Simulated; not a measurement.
# FeAsS, a database entry at a rescaled volume

```xyz
12
Lattice="5.7958 0.0000 0.0000 0.0000 5.7216 0.0000 -2.2057 0.0000 5.4074" Properties=species:S:1:pos:R:3 pbc="T T T"
Fe    0.9390    0.0000    1.5627
Fe    2.6511    0.0000    3.8447
Fe   -0.1420    2.8722    4.2556
Fe    3.7322    2.8493    1.1518
As    0.0919    2.1227    1.9629
As    3.4982    3.5989    3.4445
As   -1.0052    0.7381    4.6666
As    4.5953    4.9835    0.7408
S     1.6194    3.6046    0.9463
S     1.9708    2.1170    4.4611
S     0.4991    4.9721    3.6500
S     3.0910    0.7495    1.7574
```

Level: PBE, no spin polarisation; 420 eV; 4×3×4 (shifted by 0, 0.5, 0 steps) mesh; methfessel-paxton occupations (width 0.0296 eV); the program, fixed geometry.

Task: What do density and ELF say about some of the short contacts?

Result: Fe–S at 2.25 Å: least valence density 0.57 e/Å³ and ELF 0.23 there. Fe–As at 2.32 Å: least valence density 0.56 e/Å³ and ELF 0.42 there. As–S at 2.35 Å: least valence density 0.62 e/Å³ and ELF 0.70 there, a shared, covalent-like contact. Both are smooth PAW fields, read partly inside the augmentation spheres.

Task: Where is the largest force?

Result: The largest is on Fe1 (and as large on other atoms): 1.65 eV/Å, components (1.36, -0.72, 0.60). It makes 71° with the line to a nearest neighbour, S11 at 2.26 Å.

Task: Is the cell too large or too small?

Result: The pressure is -4.0 GPa (compression positive), so with the atoms held at these fractions the cell would first shrink; the forces are large, so a full relaxation may end otherwise. The principal stresses -4.6, -4.1, -3.2 GPa differ, so its shape would change too.

Task: What is the character of the valence top and the conduction bottom?

Result: Within 0.7 eV of the edges, the states project mainly on Fe d (80 %) below the gap and on Fe d (65 %) and S p (21 %) above it.

Task: Metal or insulator? Give the gap.

Result: The gap on the k mesh is 0.34 eV; the mesh may miss the band edges, so the true gap of this level can be smaller.

Origin: a database entry at a rescaled volume. Caveats: no spin polarisation, so a magnetic state may lie lower; an odd or shifted mesh can miss the band edges, so this level's true gap may be smaller; atoms or cell far from equilibrium.

The run behind this (12 atoms in its input) took 4.7 min of wall time on one thread (processor not recorded). The program was a development build.
